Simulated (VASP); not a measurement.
# MgAu (Pm-3m) in VASP: further runs, part 3 of 7

VASP 6.6.1. Earlier steps stand in the parts before.

## 27. Equation of state, LDA, 17.83 Å³/atom

Input file INCAR:

```
SYSTEM = MgAu
PREC = Accurate
ENCUT = 340
EDIFF = 1E-6
ISMEAR = 0
SIGMA = 0.15
LREAL = .False.
LASPH = .True.
NELM = 100
ALGO = Normal
ISIF = 2
LWAVE = .False.
LCHARG = .False.
ADDGRID = .False.
```

Input file KPOINTS:

```
Automatic mesh
0
Gamma
  13 13 13
  0 0 0
```

Input file POSCAR:

```
MgAu
1.0
    3.2912694254      0.0000000000      0.0000000000
    0.0000000000      3.2912694254      0.0000000000
    0.0000000000      0.0000000000      3.2912694254
Au Mg
1 1
Direct
    0.0000000000      0.0000000000      0.0000000000
    0.5000000000      0.5000000000      0.5000000000
```

Potentials or basis: VASP PAW LDA potentials, release 64 (Au, Mg).

Launch:

```bash
> cat potpaw_LDA.64/Au/POTCAR potpaw_LDA.64/Mg/POTCAR > POTCAR
> mpirun -np 1 vasp_std > vasp.out
```

Run time: 5.8 s. Hardware: 1 thread of Intel Xeon Platinum 8488C (Sapphire Rapids), shared host; peak memory 0.13 GiB.

These settings aren't checked as converged: the numbers below hold their error.

Results:

```
Free energy            : -7.5704 eV
Pressure               : -6.5 GPa
Band gap on the k mesh : none (metal or under the smearing width)
```

## 28. Equation of state, LDA, 16.79 Å³/atom

Changes to INCAR since step 27:

```diff
@@ -2,3 +2,3 @@
 PREC = Accurate
-ENCUT = 340
+ENCUT = 520
 EDIFF = 1E-6
```

Input file KPOINTS:

```
Automatic mesh
0
Gamma
  11 11 11
  0 0 0
```

Input file POSCAR:

```
MgAu
1.0
    3.2260785573      0.0000000000      0.0000000000
    0.0000000000      3.2260785573      0.0000000000
    0.0000000000      0.0000000000      3.2260785573
Au Mg
1 1
Direct
    0.0000000000      0.0000000000      0.0000000000
    0.5000000000      0.5000000000      0.5000000000
```

Launch:

```bash
> cat potpaw_LDA.64/Au/POTCAR potpaw_LDA.64/Mg/POTCAR > POTCAR
> mpirun -np 1 vasp_std > vasp.out
```

It took 4.8 s on 1 thread of Intel Xeon Platinum 8488C (Sapphire Rapids), shared host; peak memory 0.14 GiB.

These settings aren't checked as converged: the numbers below hold their error.

Results:

| Property | Result |
| --- | --- |
| Free energy | -7.6176 eV |
| Pressure | -1.0 GPa |
| Band gap on the k mesh | none (metal or under the smearing width) |

## 29. Equation of state, LDA, 17.83 Å³/atom

INCAR is that of step 28.

KPOINTS is that of step 28.

Input file POSCAR:

```
MgAu
1.0
    3.2912694254      0.0000000000      0.0000000000
    0.0000000000      3.2912694254      0.0000000000
    0.0000000000      0.0000000000      3.2912694254
Au Mg
1 1
Direct
    0.0000000000      0.0000000000      0.0000000000
    0.5000000000      0.5000000000      0.5000000000
```

Launch:

```bash
> cat potpaw_LDA.64/Au/POTCAR potpaw_LDA.64/Mg/POTCAR > POTCAR
> mpirun -np 1 vasp_std > vasp.out
```

Wall time 4.9 s (1 thread of Intel Xeon Platinum 8488C (Sapphire Rapids), shared host); peak memory 0.15 GiB.

The run converged, but some of its settings lie outside the range that counts as converged, so its numbers aren't taken as properties of the crystal.

What came out:

```
Free energy            : -7.5706 eV
Pressure               : -6.1 GPa
Band gap on the k mesh : none (metal or under the smearing width)
```

## 30. Equation of state, LDA, 16.79 Å³/atom

Changes to INCAR since step 29:

```diff
@@ -2,3 +2,3 @@
 PREC = Accurate
-ENCUT = 520
+ENCUT = 280
 EDIFF = 1E-6
```

Input file KPOINTS:

```
Automatic mesh
0
Gamma
  15 15 15
  0 0 0
```

Input file POSCAR:

```
MgAu
1.0
    3.2260785573      0.0000000000      0.0000000000
    0.0000000000      3.2260785573      0.0000000000
    0.0000000000      0.0000000000      3.2260785573
Au Mg
1 1
Direct
    0.0000000000      0.0000000000      0.0000000000
    0.5000000000      0.5000000000      0.5000000000
```

Potentials or basis: VASP PAW LDA potentials, release 64 (Au, Mg).

Launch:

```bash
> cat potpaw_LDA.64/Au/POTCAR potpaw_LDA.64/Mg/POTCAR > POTCAR
> mpirun -np 1 vasp_std > vasp.out
```

Wall time 6.3 s (1 thread of Intel Xeon Platinum 8488C (Sapphire Rapids), shared host); peak memory 0.13 GiB.

The run converged, but some of its settings lie outside the range that counts as converged, so its numbers aren't taken as properties of the crystal.

Results:

- Free energy: -7.6348 eV
- Pressure: -1.1 GPa
- Band gap on the k mesh: none (metal or under the smearing width)

Caveat: the cutoff is under 1.25 times the usual one of these potentials, so pressure, stress and relaxed cells hold a basis-set (Pulay) error.

## 31. Equation of state, LDA, 17.83 Å³/atom

INCAR is that of step 30.

KPOINTS is that of step 30.

Input file POSCAR:

```
MgAu
1.0
    3.2912694254      0.0000000000      0.0000000000
    0.0000000000      3.2912694254      0.0000000000
    0.0000000000      0.0000000000      3.2912694254
Au Mg
1 1
Direct
    0.0000000000      0.0000000000      0.0000000000
    0.5000000000      0.5000000000      0.5000000000
```

Launch:

```bash
> cat potpaw_LDA.64/Au/POTCAR potpaw_LDA.64/Mg/POTCAR > POTCAR
> mpirun -np 1 vasp_std > vasp.out
```

Wall time 6.4 s (1 thread of Intel Xeon Platinum 8488C (Sapphire Rapids), shared host); peak memory 0.13 GiB.

These settings aren't checked as converged: the numbers below hold their error.

Results:

```yaml
Free_energy: -7.5868 eV
Pressure: -6.3 GPa
Band_gap_on_the_k_mesh: none (metal or under the smearing width)
```

Caveat: the cutoff is under 1.25 times the usual one of these potentials, so pressure, stress and relaxed cells hold a basis-set (Pulay) error.

## 32. Equation of state, LDA, 16.79 Å³/atom

Changes to INCAR since step 31:

```diff
@@ -2,3 +2,3 @@
 PREC = Accurate
-ENCUT = 280
+ENCUT = 400
 EDIFF = 1E-6
```

Input file KPOINTS:

```
Automatic mesh
0
Gamma
  13 13 13
  0 0 0
```

Input file POSCAR:

```
MgAu
1.0
    3.2260785573      0.0000000000      0.0000000000
    0.0000000000      3.2260785573      0.0000000000
    0.0000000000      0.0000000000      3.2260785573
Au Mg
1 1
Direct
    0.0000000000      0.0000000000      0.0000000000
    0.5000000000      0.5000000000      0.5000000000
```

Launch:

```bash
> cat potpaw_LDA.64/Au/POTCAR potpaw_LDA.64/Mg/POTCAR > POTCAR
> mpirun -np 1 vasp_std > vasp.out
```

Run time: 6.1 s. Hardware: 1 thread of Intel Xeon Platinum 8488C (Sapphire Rapids), shared host; peak memory 0.14 GiB.

The run converged, but some of its settings lie outside the range that counts as converged, so its numbers aren't taken as properties of the crystal.

What came out:

| Item | Value |
| --- | --- |
| Free energy | -7.6176 eV |
| Pressure | -1.1 GPa |
| Band gap on the k mesh | none (metal or under the smearing width) |

## 33. Equation of state, LDA, 17.83 Å³/atom

INCAR is that of step 32.

KPOINTS is that of step 32.

Input file POSCAR:

```
MgAu
1.0
    3.2912694254      0.0000000000      0.0000000000
    0.0000000000      3.2912694254      0.0000000000
    0.0000000000      0.0000000000      3.2912694254
Au Mg
1 1
Direct
    0.0000000000      0.0000000000      0.0000000000
    0.5000000000      0.5000000000      0.5000000000
```

Potentials or basis: VASP PAW LDA potentials, release 64 (Au, Mg).

Launch:

```bash
> cat potpaw_LDA.64/Au/POTCAR potpaw_LDA.64/Mg/POTCAR > POTCAR
> mpirun -np 1 vasp_std > vasp.out
```

It took 6.4 s on 1 thread of Intel Xeon Platinum 8488C (Sapphire Rapids), shared host; peak memory 0.14 GiB.

These settings aren't checked as converged: the numbers below hold their error.

What came out:

| Property | Result |
| --- | --- |
| Free energy | -7.5692 eV |
| Pressure | -6.2 GPa |
| Band gap on the k mesh | none (metal or under the smearing width) |

## 34. Equation of state, LDA, 16.79 Å³/atom

Changes to INCAR since step 33:

```diff
@@ -2,3 +2,3 @@
 PREC = Accurate
-ENCUT = 400
+ENCUT = 340
 EDIFF = 1E-6
```

Input file KPOINTS:

```
Automatic mesh
0
Gamma
  15 15 15
  0 0 0
```

Input file POSCAR:

```
MgAu
1.0
    3.2260785573      0.0000000000      0.0000000000
    0.0000000000      3.2260785573      0.0000000000
    0.0000000000      0.0000000000      3.2260785573
Au Mg
1 1
Direct
    0.0000000000      0.0000000000      0.0000000000
    0.5000000000      0.5000000000      0.5000000000
```

Launch:

```bash
> cat potpaw_LDA.64/Au/POTCAR potpaw_LDA.64/Mg/POTCAR > POTCAR
> mpirun -np 1 vasp_std > vasp.out
```

Wall time 8.7 s (1 thread of Intel Xeon Platinum 8488C (Sapphire Rapids), shared host); peak memory 0.14 GiB.

The run converged, but some of its settings lie outside the range that counts as converged, so its numbers aren't taken as properties of the crystal.

Results:

```
Free energy            : -7.6229 eV
Pressure               : -1.4 GPa
Band gap on the k mesh : none (metal or under the smearing width)
```

## 35. Equation of state, LDA, 17.83 Å³/atom

INCAR is that of step 34.

KPOINTS is that of step 34.

Input file POSCAR:

```
MgAu
1.0
    3.2912694254      0.0000000000      0.0000000000
    0.0000000000      3.2912694254      0.0000000000
    0.0000000000      0.0000000000      3.2912694254
Au Mg
1 1
Direct
    0.0000000000      0.0000000000      0.0000000000
    0.5000000000      0.5000000000      0.5000000000
```

Launch:

```bash
> cat potpaw_LDA.64/Au/POTCAR potpaw_LDA.64/Mg/POTCAR > POTCAR
> mpirun -np 1 vasp_std > vasp.out
```

It took 9.4 s on 1 thread of Intel Xeon Platinum 8488C (Sapphire Rapids), shared host; peak memory 0.14 GiB.

These settings aren't checked as converged: the numbers below hold their error.

Results:

* Free energy: -7.5750 eV
* Pressure: -6.5 GPa
* Band gap on the k mesh: none (metal or under the smearing width)

## 36. Equation of state, LDA, 16.79 Å³/atom

Changes to INCAR since step 35:

```diff
@@ -2,3 +2,3 @@
 PREC = Accurate
-ENCUT = 340
+ENCUT = 460
 EDIFF = 1E-6
```

Input file KPOINTS:

```
Automatic mesh
0
Gamma
  13 13 13
  0 0 0
```

Input file POSCAR:

```
MgAu
1.0
    3.2260785573      0.0000000000      0.0000000000
    0.0000000000      3.2260785573      0.0000000000
    0.0000000000      0.0000000000      3.2260785573
Au Mg
1 1
Direct
    0.0000000000      0.0000000000      0.0000000000
    0.5000000000      0.5000000000      0.5000000000
```

Potentials or basis: VASP PAW LDA potentials, release 64 (Au, Mg).

Launch:

```bash
> cat potpaw_LDA.64/Au/POTCAR potpaw_LDA.64/Mg/POTCAR > POTCAR
> mpirun -np 1 vasp_std > vasp.out
```

Wall time 9.3 s (1 thread of Intel Xeon Platinum 8488C (Sapphire Rapids), shared host); peak memory 0.15 GiB.

These settings aren't checked as converged: the numbers below hold their error.

Results:

```yaml
Free_energy: -7.6176 eV
Pressure: -1.0 GPa
Band_gap_on_the_k_mesh: none (metal or under the smearing width)
```

## 37. Equation of state, LDA, 17.83 Å³/atom

INCAR is that of step 36.

KPOINTS is that of step 36.

Input file POSCAR:

```
MgAu
1.0
    3.2912694254      0.0000000000      0.0000000000
    0.0000000000      3.2912694254      0.0000000000
    0.0000000000      0.0000000000      3.2912694254
Au Mg
1 1
Direct
    0.0000000000      0.0000000000      0.0000000000
    0.5000000000      0.5000000000      0.5000000000
```

Launch:

```bash
> cat potpaw_LDA.64/Au/POTCAR potpaw_LDA.64/Mg/POTCAR > POTCAR
> mpirun -np 1 vasp_std > vasp.out
```

It took 9.1 s on 1 thread of Intel Xeon Platinum 8488C (Sapphire Rapids), shared host; peak memory 0.15 GiB.

The run converged, but some of its settings lie outside the range that counts as converged, so its numbers aren't taken as properties of the crystal.

Results:

* Free energy: -7.5692 eV
* Pressure: -6.1 GPa
* Band gap on the k mesh: none (metal or under the smearing width)

## 38. Equation of state, LDA, 16.79 Å³/atom

Changes to INCAR since step 37:

```diff
@@ -5,3 +5,3 @@
 ISMEAR = 0
-SIGMA = 0.15
+SIGMA = 0.4
 LREAL = .False.
```

KPOINTS is that of step 37.

Input file POSCAR:

```
MgAu
1.0
    3.2260785573      0.0000000000      0.0000000000
    0.0000000000      3.2260785573      0.0000000000
    0.0000000000      0.0000000000      3.2260785573
Au Mg
1 1
Direct
    0.0000000000      0.0000000000      0.0000000000
    0.5000000000      0.5000000000      0.5000000000
```

Launch:

```bash
> cat potpaw_LDA.64/Au/POTCAR potpaw_LDA.64/Mg/POTCAR > POTCAR
> mpirun -np 1 vasp_std > vasp.out
```

It took 6.4 s on 1 thread of Intel Xeon Platinum 8488C (Sapphire Rapids), shared host; peak memory 0.15 GiB.

These settings aren't checked as converged: the numbers below hold their error.

Results:

```yaml
Free_energy: -7.6385 eV
Pressure: -0.9 GPa
Band_gap_on_the_k_mesh: none (metal or under the smearing width)
```

## 39. Equation of state, LDA, 17.83 Å³/atom

INCAR is that of step 38.

KPOINTS is that of step 38.

Input file POSCAR:

```
MgAu
1.0
    3.2912694254      0.0000000000      0.0000000000
    0.0000000000      3.2912694254      0.0000000000
    0.0000000000      0.0000000000      3.2912694254
Au Mg
1 1
Direct
    0.0000000000      0.0000000000      0.0000000000
    0.5000000000      0.5000000000      0.5000000000
```

Potentials or basis: VASP PAW LDA potentials, release 64 (Au, Mg).

Launch:

```bash
> cat potpaw_LDA.64/Au/POTCAR potpaw_LDA.64/Mg/POTCAR > POTCAR
> mpirun -np 1 vasp_std > vasp.out
```

It took 6.4 s on 1 thread of Intel Xeon Platinum 8488C (Sapphire Rapids), shared host; peak memory 0.15 GiB.

These settings aren't checked as converged: the numbers below hold their error.

What came out:

```
Free energy            : -7.5915 eV
Pressure               : -6.0 GPa
Band gap on the k mesh : none (metal or under the smearing width)
```

## 40. Equation of state, LDA, 16.79 Å³/atom

Changes to INCAR since step 39:

```diff
@@ -5,3 +5,3 @@
 ISMEAR = 0
-SIGMA = 0.4
+SIGMA = 0.2
 LREAL = .False.
```

KPOINTS is that of step 39.

Input file POSCAR:

```
MgAu
1.0
    3.2260785573      0.0000000000      0.0000000000
    0.0000000000      3.2260785573      0.0000000000
    0.0000000000      0.0000000000      3.2260785573
Au Mg
1 1
Direct
    0.0000000000      0.0000000000      0.0000000000
    0.5000000000      0.5000000000      0.5000000000
```

Launch:

```bash
> cat potpaw_LDA.64/Au/POTCAR potpaw_LDA.64/Mg/POTCAR > POTCAR
> mpirun -np 1 vasp_std > vasp.out
```

It took 6.3 s on 1 thread of Intel Xeon Platinum 8488C (Sapphire Rapids), shared host; peak memory 0.15 GiB.

These settings aren't checked as converged: the numbers below hold their error.

What came out:

```
Free energy            : -7.6204 eV
Pressure               : -1.0 GPa
Band gap on the k mesh : none (metal or under the smearing width)
```

## 41. Equation of state, LDA, 17.83 Å³/atom

INCAR is that of step 40.

KPOINTS is that of step 40.

Input file POSCAR:

```
MgAu
1.0
    3.2912694254      0.0000000000      0.0000000000
    0.0000000000      3.2912694254      0.0000000000
    0.0000000000      0.0000000000      3.2912694254
Au Mg
1 1
Direct
    0.0000000000      0.0000000000      0.0000000000
    0.5000000000      0.5000000000      0.5000000000
```

Launch:

```bash
> cat potpaw_LDA.64/Au/POTCAR potpaw_LDA.64/Mg/POTCAR > POTCAR
> mpirun -np 1 vasp_std > vasp.out
```

It took 6.6 s on 1 thread of Intel Xeon Platinum 8488C (Sapphire Rapids), shared host; peak memory 0.15 GiB.

The run converged, but some of its settings lie outside the range that counts as converged, so its numbers aren't taken as properties of the crystal.

Results:

```
Free energy            : -7.5723 eV
Pressure               : -6.1 GPa
Band gap on the k mesh : none (metal or under the smearing width)
```

## 42. Equation of state, LDA, 16.79 Å³/atom

Changes to INCAR since step 41:

```diff
@@ -5,3 +5,3 @@
 ISMEAR = 0
-SIGMA = 0.2
+SIGMA = 0.1
 LREAL = .False.
```

KPOINTS is that of step 41.

Input file POSCAR:

```
MgAu
1.0
    3.2260785573      0.0000000000      0.0000000000
    0.0000000000      3.2260785573      0.0000000000
    0.0000000000      0.0000000000      3.2260785573
Au Mg
1 1
Direct
    0.0000000000      0.0000000000      0.0000000000
    0.5000000000      0.5000000000      0.5000000000
```

Potentials or basis: VASP PAW LDA potentials, release 64 (Au, Mg).

Launch:

```bash
> cat potpaw_LDA.64/Au/POTCAR potpaw_LDA.64/Mg/POTCAR > POTCAR
> mpirun -np 1 vasp_std > vasp.out
```

Run time: 6.4 s. Hardware: 1 thread of Intel Xeon Platinum 8488C (Sapphire Rapids), shared host; peak memory 0.15 GiB.

The run converged, but some of its settings lie outside the range that counts as converged, so its numbers aren't taken as properties of the crystal.

Results:

| Item | Value |
| --- | --- |
| Free energy | -7.6155 eV |
| Pressure | -1.1 GPa |
| Band gap on the k mesh | none (metal or under the smearing width) |

## 43. Equation of state, LDA, 17.83 Å³/atom

INCAR is that of step 42.

KPOINTS is that of step 42.

Input file POSCAR:

```
MgAu
1.0
    3.2912694254      0.0000000000      0.0000000000
    0.0000000000      3.2912694254      0.0000000000
    0.0000000000      0.0000000000      3.2912694254
Au Mg
1 1
Direct
    0.0000000000      0.0000000000      0.0000000000
    0.5000000000      0.5000000000      0.5000000000
```

Launch:

```bash
> cat potpaw_LDA.64/Au/POTCAR potpaw_LDA.64/Mg/POTCAR > POTCAR
> mpirun -np 1 vasp_std > vasp.out
```

Wall time 6.4 s (1 thread of Intel Xeon Platinum 8488C (Sapphire Rapids), shared host); peak memory 0.15 GiB.

These settings aren't checked as converged: the numbers below hold their error.

What came out:

| Item | Value |
| --- | --- |
| Free energy | -7.5669 eV |
| Pressure | -6.2 GPa |
| Band gap on the k mesh | none (metal or under the smearing width) |

## 44. Equation of state, LDA, 16.79 Å³/atom

Changes to INCAR since step 43:

```diff
@@ -5,3 +5,3 @@
 ISMEAR = 0
-SIGMA = 0.1
+SIGMA = 0.05
 LREAL = .False.
```

KPOINTS is that of step 43.

Input file POSCAR:

```
MgAu
1.0
    3.2260785573      0.0000000000      0.0000000000
    0.0000000000      3.2260785573      0.0000000000
    0.0000000000      0.0000000000      3.2260785573
Au Mg
1 1
Direct
    0.0000000000      0.0000000000      0.0000000000
    0.5000000000      0.5000000000      0.5000000000
```

Launch:

```bash
> cat potpaw_LDA.64/Au/POTCAR potpaw_LDA.64/Mg/POTCAR > POTCAR
> mpirun -np 1 vasp_std > vasp.out
```

Wall time 6.3 s (1 thread of Intel Xeon Platinum 8488C (Sapphire Rapids), shared host); peak memory 0.15 GiB.

These settings aren't checked as converged: the numbers below hold their error.

What came out:

| Item | Value |
| --- | --- |
| Free energy | -7.6143 eV |
| Pressure | -1.0 GPa |
| Band gap on the k mesh | none (metal or under the smearing width) |

## 45. Equation of state, LDA, 17.83 Å³/atom

INCAR is that of step 44.

KPOINTS is that of step 44.

Input file POSCAR:

```
MgAu
1.0
    3.2912694254      0.0000000000      0.0000000000
    0.0000000000      3.2912694254      0.0000000000
    0.0000000000      0.0000000000      3.2912694254
Au Mg
1 1
Direct
    0.0000000000      0.0000000000      0.0000000000
    0.5000000000      0.5000000000      0.5000000000
```

Potentials or basis: VASP PAW LDA potentials, release 64 (Au, Mg).

Launch:

```bash
> cat potpaw_LDA.64/Au/POTCAR potpaw_LDA.64/Mg/POTCAR > POTCAR
> mpirun -np 1 vasp_std > vasp.out
```

It took 6.4 s on 1 thread of Intel Xeon Platinum 8488C (Sapphire Rapids), shared host; peak memory 0.15 GiB.

These settings aren't checked as converged: the numbers below hold their error.

Results:

| Quantity | Value |
| --- | --- |
| Free energy | -7.5655 eV |
| Pressure | -6.2 GPa |
| Band gap on the k mesh | none (metal or under the smearing width) |

[end of part 3 of 7]
